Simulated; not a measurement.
A relaxation computed with an electronic-structure code, from input to last step.

```yaml
crystal:
  lattice:
    - [11.9, 0.0, 0.0]
    - [0.0, 11.3, 0.0]
    - [0.0, 0.0, 11.6]
  atoms:
    - { symbol: C, position: [0.4624845197, 0.5, 0.4230285835] }
    - { symbol: C, position: [0.5375154803, 0.5790149055, 0.5] }
    - { symbol: C, position: [0.612546441, 0.5, 0.5769714165] }
    - { symbol: C, position: [0.387453559, 0.4209850945, 0.5] }
    - { symbol: H, position: [0.5153678637, 0.4443086908, 0.3687775668] }
    - { symbol: H, position: [0.4096011757, 0.5556913092, 0.3687775668] }
    - { symbol: H, position: [0.4846321363, 0.6347062146, 0.5542510167] }
    - { symbol: H, position: [0.5903988243, 0.6347062146, 0.4457489833] }
    - { symbol: H, position: [0.559663097, 0.4443086908, 0.6312224332] }
    - { symbol: H, position: [0.6654297849, 0.4443086908, 0.5227203998] }
    - { symbol: H, position: [0.6654297849, 0.5556913092, 0.6312224332] }
    - { symbol: H, position: [0.440336903, 0.3652937854, 0.5542510167] }
    - { symbol: H, position: [0.3345702151, 0.4766764037, 0.5542510167] }
    - { symbol: H, position: [0.3345702151, 0.3652937854, 0.4457489833] }
basis:
  ecutwfc: 420
kpoints:
  mp_grid: { grid: [1, 1, 1] }
hamiltonian:
  xc: pbe
scf:
  occupations: { method: gaussian, width: 0.05 }
output:
  forces: true
  eigenvalues: true
  populations: true
  write_density: true
  write_potential: true
  elf: true
  volumetric_format: npy
relax:
  adjacent_minimum: "off"
  f_tol: 0.03
  max_steps: 40
```

```bash
dft run input.yaml --threads 4 --pin off --max-ram 12288MiB --backend cpu --events-out ev --progress --plain --runs-dir out
```

Theory: DFT PBE, scalar-relativistic, plane waves, PAW.

Of 5 frames 5 are shown, positions in Å and forces in eV/Å; the SCF threshold varies from step to step.

```xyz
14
Lattice="11.9000 0.0000 0.0000 0.0000 11.3000 0.0000 0.0000 0.0000 11.6000" Properties=species:S:1:pos:R:3:forces:R:3 pbc="T T T" step=1 free_energy_over_end_meV_per_atom=9.04
C     5.5036    5.6500    4.9071   -0.2020    0.1970    1.1630
C     6.3964    6.5429    5.8000    0.2030   -1.1620   -0.1970
C     7.2893    5.6500    6.6929   -0.3420    0.8370   -0.3220
C     4.6107    4.7571    5.8000    0.3410    0.3210   -0.8360
H     6.1329    5.0207    4.2778    0.1540   -0.1090   -0.3030
H     4.8743    6.2793    4.2778   -0.1260    0.0890   -0.3220
H     5.7671    7.1722    6.4293   -0.1530    0.3020    0.1080
H     7.0257    7.1722    5.1707    0.1260    0.3210   -0.0880
H     6.6600    5.0207    7.3222    0.1630   -0.1040    0.2530
H     7.9186    5.0207    6.0636    0.2200   -0.2210   -0.0410
H     7.9186    6.2793    7.3222    0.2420   -0.0290    0.2300
H     5.2400    4.1278    6.4293   -0.1630   -0.2530    0.1040
H     3.9814    5.3864    6.4293   -0.2200    0.0410    0.2210
H     3.9814    4.1278    5.1707   -0.2420   -0.2290    0.0290
14
Lattice="11.9000 0.0000 0.0000 0.0000 11.3000 0.0000 0.0000 0.0000 11.6000" Properties=species:S:1:pos:R:3:forces:R:3 pbc="T T T" step=2 free_energy_over_end_meV_per_atom=1.13
C     5.4864    5.6371    4.9394   -0.0240   -0.1520    0.4290
C     6.4136    6.5106    5.8129    0.0240   -0.4290    0.1520
C     7.3704    5.7051    6.7209   -0.4250    0.1500   -0.2870
C     4.5296    4.7291    5.7450    0.4250    0.2860   -0.1500
H     6.1091    5.0125    4.2863    0.0460   -0.0660   -0.1480
H     4.8864    6.2866    4.2893    0.0160    0.0720   -0.0940
H     5.7909    7.1637    6.4376   -0.0460    0.1480    0.0670
H     7.0136    7.1607    5.1634   -0.0160    0.0940   -0.0720
H     6.8079    5.0845    7.4310    0.0600   -0.0180    0.0240
H     7.9939    5.0425    6.1089    0.1130   -0.0800    0.0210
H     8.0261    6.3652    7.3004    0.0370    0.0320   -0.0060
H     5.0921    4.0190    6.3655   -0.0600   -0.0250    0.0180
H     3.9061    5.3410    6.4076   -0.1130   -0.0210    0.0800
H     3.8739    4.1497    5.0847   -0.0370    0.0060   -0.0320
14
Lattice="11.9000 0.0000 0.0000 0.0000 11.3000 0.0000 0.0000 0.0000 11.6000" Properties=species:S:1:pos:R:3:forces:R:3 pbc="T T T" step=3 free_energy_over_end_meV_per_atom=0.35
C     5.4912    5.6303    4.9446   -0.0600   -0.0780    0.2540
C     6.4088    6.5054    5.8197    0.0600   -0.2550    0.0780
C     7.3743    5.7075    6.7175   -0.2380    0.1060   -0.1670
C     4.5257    4.7325    5.7425    0.2390    0.1670   -0.1060
H     6.1148    5.0029    4.2875   -0.0020   -0.0040   -0.0230
H     4.9025    6.2852    4.2845    0.0180    0.0040   -0.0290
H     5.7853    7.1625    6.4471    0.0020    0.0230    0.0050
H     6.9975    7.1654    5.1648   -0.0180    0.0290   -0.0040
H     6.8307    5.0862    7.4431    0.0330    0.0110   -0.0140
H     8.0045    5.0413    6.1107    0.0270   -0.0050    0.0230
H     8.0335    6.3771    7.2852    0.0140    0.0000   -0.0110
H     5.0693    4.0069    6.3639   -0.0330    0.0140   -0.0110
H     3.8955    5.3392    6.4088   -0.0270   -0.0230    0.0050
H     3.8665    4.1648    5.0729   -0.0140    0.0110    0.0000
14
Lattice="11.9000 0.0000 0.0000 0.0000 11.3000 0.0000 0.0000 0.0000 11.6000" Properties=species:S:1:pos:R:3:forces:R:3 pbc="T T T" step=4 free_energy_over_end_meV_per_atom=0.00
C     5.4945    5.6246    4.9524   -0.0020    0.0070   -0.0190
C     6.4055    6.4977    5.8254    0.0020    0.0190   -0.0060
C     7.3726    5.7095    6.7101    0.0070    0.0000   -0.0010
C     4.5274    4.7399    5.7405   -0.0070    0.0000    0.0000
H     6.1198    4.9934    4.2979   -0.0080    0.0120    0.0150
H     4.9166    6.2792    4.2802    0.0120   -0.0120    0.0050
H     5.7802    7.1522    6.4566    0.0080   -0.0150   -0.0120
H     6.9834    7.1697    5.1708   -0.0130   -0.0060    0.0120
H     6.8417    5.0826    7.4392    0.0070    0.0020    0.0060
H     8.0097    5.0468    6.1057    0.0030    0.0010   -0.0020
H     8.0339    6.3811    7.2747   -0.0070   -0.0060   -0.0020
H     5.0583    4.0108    6.3674   -0.0070   -0.0060   -0.0020
H     3.8902    5.3443    6.4032   -0.0030    0.0020   -0.0010
H     3.8661    4.1753    5.0688    0.0070    0.0020    0.0060
14
Lattice="11.9000 0.0000 0.0000 0.0000 11.3000 0.0000 0.0000 0.0000 11.6000" Properties=species:S:1:pos:R:3:forces:R:3 pbc="T T T" step=5 free_energy_over_end_meV_per_atom=0.00
C     5.4945    5.6246    4.9524   -0.0020    0.0070   -0.0190
C     6.4055    6.4977    5.8254    0.0020    0.0190   -0.0060
C     7.3726    5.7095    6.7101    0.0070    0.0000    0.0000
C     4.5274    4.7399    5.7405   -0.0070    0.0000    0.0000
H     6.1198    4.9934    4.2979   -0.0080    0.0120    0.0150
H     4.9166    6.2792    4.2802    0.0120   -0.0120    0.0050
H     5.7802    7.1522    6.4566    0.0080   -0.0150   -0.0120
H     6.9834    7.1697    5.1708   -0.0130   -0.0050    0.0120
H     6.8417    5.0826    7.4392    0.0070    0.0020    0.0060
H     8.0097    5.0468    6.1057    0.0030    0.0010   -0.0020
H     8.0339    6.3811    7.2747   -0.0080   -0.0060   -0.0020
H     5.0583    4.0108    6.3674   -0.0070   -0.0060   -0.0020
H     3.8902    5.3443    6.4032   -0.0030    0.0020   -0.0010
H     3.8661    4.1753    5.0688    0.0070    0.0020    0.0060
```

It took 6.7 s on 4 threads of Intel(R) Xeon(R) Platinum 8375C CPU @ 2.90GHz (Ice Lake), on a shared host, peak memory 0.88 GiB.